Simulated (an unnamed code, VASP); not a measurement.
Given: the input of a run of the unnamed code on GeS.

The input input.yaml:

```yaml
crystal:
  lattice:
    - [1.9211378987, -5.4918893381, 0.0]
    - [1.9211378987, 5.4918893381, 0.0]
    - [0.0, 0.0, 3.8358321391]
  atoms:
    - { symbol: Ge, position: [0.13830015, 0.86169985, 0.25] }
    - { symbol: Ge, position: [0.86169985, 0.13830015, 0.75] }
    - { symbol: S, position: [0.35090328, 0.64909672, 0.25] }
    - { symbol: S, position: [0.64909672, 0.35090328, 0.75] }
hamiltonian:
  xc: pbe
  pseudopotentials: { kind: paw }
kpoints:
  mp_grid: { grid: [7, 7, 7] }
scf:
  occupations: { method: fermi_dirac, width: 0.05 }
output:
  forces: true
  stress: true
  eigenvalues: true
```

Potentials or basis: unnamed-code PAW.

Command:

```console
$ dft run input.yaml --threads 2 --pin off --max-ram 5120MiB --backend cpu --events-out ev --progress --plain --runs-dir out
```

**Question.** Translate it to VASP 6.6.1. Potentials there: VASP PAW PBE potentials, release 64 (Ge_d, S).

**Answer.** As run (the cutoff follows the program's own potentials):

Contents of INCAR:

```
PREC     = Accurate       # precision mode
ENCUT    = 520            # plane-wave cutoff, eV
EDIFF    = 1E-7           # SCF threshold, eV
ISMEAR   = -1             # smearing method
SIGMA    = 0.05           # smearing width, eV
LREAL    = False          # projectors in reciprocal space
LASPH    = True           # aspherical terms in the spheres
NELM     = 80             # most SCF steps
ALGO     = Normal         # electronic algorithm
ISIF     = 2              # what is computed and relaxed
LWAVE    = False          # write WAVECAR
LCHARG   = False          # write CHGCAR
GGA      = PE             # functional
NBANDS   = 28             # bands
```

Contents of KPOINTS:

```
Automatic mesh
0
Gamma
  7 7 7
```

The input POSCAR:

```
GeS
1.0
    1.9211378987     -5.4918893381      0.0000000000
    1.9211378987      5.4918893381      0.0000000000
    0.0000000000      0.0000000000      3.8358321391
Ge S
2 2
Direct
    0.1383001500      0.8616998500      0.2500000000
    0.8616998500      0.1383001500      0.7500000000
    0.3509032800      0.6490967200      0.2500000000
    0.6490967200      0.3509032800      0.7500000000
```

Potentials or basis: VASP PAW PBE potentials, release 64 (Ge_d, S).

Run with:

```sh
$ cat potpaw_PBE.64/Ge_d/POTCAR potpaw_PBE.64/S/POTCAR > POTCAR
$ mpirun -np 1 vasp_std > vasp.out
```

Both were run:

|  | VASP | unnamed code | unnamed code less VASP |
| --- | --- | --- | --- |
| gap on the k mesh at the Fermi level (eV) | 0.72 | 0.72 | +0.005 |
| least direct gap on the mesh (eV) | 1.34 | 1.34 | +0.002 |
| pressure (GPa) | 2.9 | 2.9 | +0.06 |
| largest component of the traceless stress (GPa) | 0.88 | 0.97 | +0.088 |
| rms of the force components (eV/Å) | 0.206 | 0.211 | +0.0056 |

Atom by atom the forces differ by 0.007 eV/Å (rms over components). With one functional, cell and mesh, what is left measures potentials, basis and numerics.

Caveats: an odd mesh through Γ misses points on the zone boundary, where band edges often lie (VASP); odd divisions of the mesh miss points on the zone boundary, where band edges often lie, so the gap on the mesh can be too wide (unnamed code).

How long it took:

|  | unnamed code | VASP |
| --- | --- | --- |
| wall time | 2.8 s | not given |
| run on | 2 threads | 1 core |
| processor | Arm Neoverse V2 | AMD EPYC 7R43 (Zen 3) |
| launch command | `dft run input.yaml --threads 2 --pin off --max-ram 5120MiB --backend cpu --events-out ev --progress --plain --runs-dir out` | `mpirun -np 1 vasp_std > vasp.out` |

Each time is that of a single run on a host shared with other jobs, which can slow it. A time includes anything else that the run computed. The unnamed code was a development build.
